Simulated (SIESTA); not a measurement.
**HfPbO3 under changes of volume**

One of the cells (14.351 Å³/atom); the others are scaled copies at fixed shape and fractional positions:

```
Pb Hf O
1.0
     4.15548    0.00000    0.00000
     0.00000    4.15548    0.00000
     0.00000    0.00000    4.15548
Pb Hf O
1 1 3
Cartesian
  0.0000 0.0000 0.0000
  2.0777 2.0777 2.0777
  2.0777 2.0777 0.0000
  2.0777 0.0000 2.0777
  0.0000 2.0777 2.0777
```

The cell comes from a database or a generator and needn't be the stable form of this composition.

* Program: SIESTA 5.4.2
* Functional: LDA
* Potentials or basis: PseudoDojo 0.4 standard (LDA files)
* Basis: DZP (energy shift 0.003 Ry; two zetas on semicore shells)
* Grid cutoff: 800 Ry
* Energy shift: 0.003 Ry
* k mesh: 5 × 5 × 5
* Occupations: fermi-dirac, width 0.05 eV
* Spin: no spin polarisation

| volume (Å³/atom) | energy over the lowest point (meV/atom) | pressure (GPa) | gap on the mesh (eV) |
| --- | --- | --- | --- |
| 13.490 | 1.14 | 2.8 | 3.06 |
| 13.777 | 0.00 | -1.4 | 2.97 |
| 14.064 | 5.90 | -5.1 | 2.89 |
| 14.351 | 17.98 | -8.4 | 2.80 |
| 14.638 | ? | ? | ? |
| 14.925 | 58.19 | -13.9 | 2.65 |
| 15.212 | 85.22 | -16.2 | 2.58 |

What does the run at 14.638 Å³/atom give?

Energy over the lowest point 35.63 meV/atom; pressure -11.3 GPa; gap on the mesh 2.73 eV.

Worked out: A Birch-Murnaghan fit of order 3 (a polynomial in V^(-2/3)) to the other rows has its minimum at 13.68 Å³/atom with B0 = V·E''(V) = 193 GPa and B' = 4.5. It gives 35.61 meV/atom at 14.638 Å³/atom, against the run's 35.63, and -dE/dV = -11.3 GPa, against -11.3. A straight line through the other rows of the gap, of slope -4 eV per unit of ln V, gives 2.73 eV, against the run's 2.73.

Energies are extrapolated to zero smearing.

Caveats: short orbitals over semicore shells can move pressures by several GPa; spin-orbit coupling is left out, which as a rule narrows the gap of such compounds by several tenths of an eV; an odd mesh through Γ misses points on the zone boundary, where band edges often lie; the basis of atomic orbitals isn't converged, which shifts pressures, moduli and gaps.

Cost: 7 timed runs behind this (LDA single point; inputs of 5 atoms) took 1.9 to 2.5 min of wall time each (median 2 min), on one thread of Arm Neoverse V1. Launch command of the longest: `siesta HfPbO3.fdf > HfPbO3.out 2>&1`. The hosts were shared with other jobs.
